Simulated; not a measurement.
The same calculation of HgS, space group Fm-3m as a Python script and as an input file (the Python package of the program (0.2.0)).

`robust.py`
```python
"""Stop the SCF of HgS from a callback once the residual is small."""

import dft as az

crystal = (
    az.Lattice.of((0.0, 2.790765, 2.790765), (2.790765, 0.0, 2.790765), (2.790765, 2.790765, 0.0))
    .atom("Hg", (0.0, 0.0, 0.0))
    .atom("S", (0.5, 0.5, 0.5))
)

calculation = (
    crystal.calculation()
    .functional("LDA")
    .scf(algorithm="density_mixing")
    .occupations("fixed")  # no smearing
    .kpoints(6)
)

token = az.CancelToken()


def watch(event):
    if event["event"] == "scf_iter":
        row = event["data"]
        print(f"iteration {row['iter']:2d}  Harris-Foulkes {row['harris_foulkes_ev']:.5f} eV  residual {row['dr2_ev']:.2e} eV")
        if row["dr2_ev"] < 1e-2:
            token.cancel()


try:
    calculation.session().plan().execute(on_event=watch, cancel=token)
    print("finished before the stop was seen")
except az.CancelledError:
    print("stopped by the token")
```

```console
$ python robust.py
DeckWarning: basis.ecutwfc = 420 eV, auto-derived from the records' recommended cutoffs: set by Hg (normal level)
iteration  1  Harris-Foulkes -14391.90446 eV  residual 5.58e-03 eV
RunWarning: iter 1: σ=0 fill of 13 bands saw a band overlap (occupied 10.2059 eV > unoccupied 8.1479 eV) — on an unconverged iterate often a transient of an unconverged empty band; one that stands at the close is told there (band_overlap_at_count); if the run [...]
stopped by the token
```
(Warnings from the package without file and line, shortened.)

`input.yaml`:
```yaml
crystal:
  lattice:
    - [0.0, 2.790765, 2.790765]
    - [2.790765, 0.0, 2.790765]
    - [2.790765, 2.790765, 0.0]
  atoms:
    - { symbol: Hg, position: [0.0, 0.0, 0.0] }
    - { symbol: S, position: [0.5, 0.5, 0.5] }
kpoints:
  mp_grid:
    grid: [6, 6, 6]
hamiltonian:
  xc: lda
scf:
  algorithm: density_mixing
  occupations:
    method: fixed
```

Notes:
- These settings explore the input space; cutoff and mesh may be short of convergence.
- Spin-orbit coupling, which matters for elements this heavy, is left out.
- The structure comes from a database of computed cells and needn't be a stable or known phase.
- Wall time of the script: 0.9 s on 1 thread of Arm Neoverse V1, with other jobs on the host, peak memory 0.3 GiB.
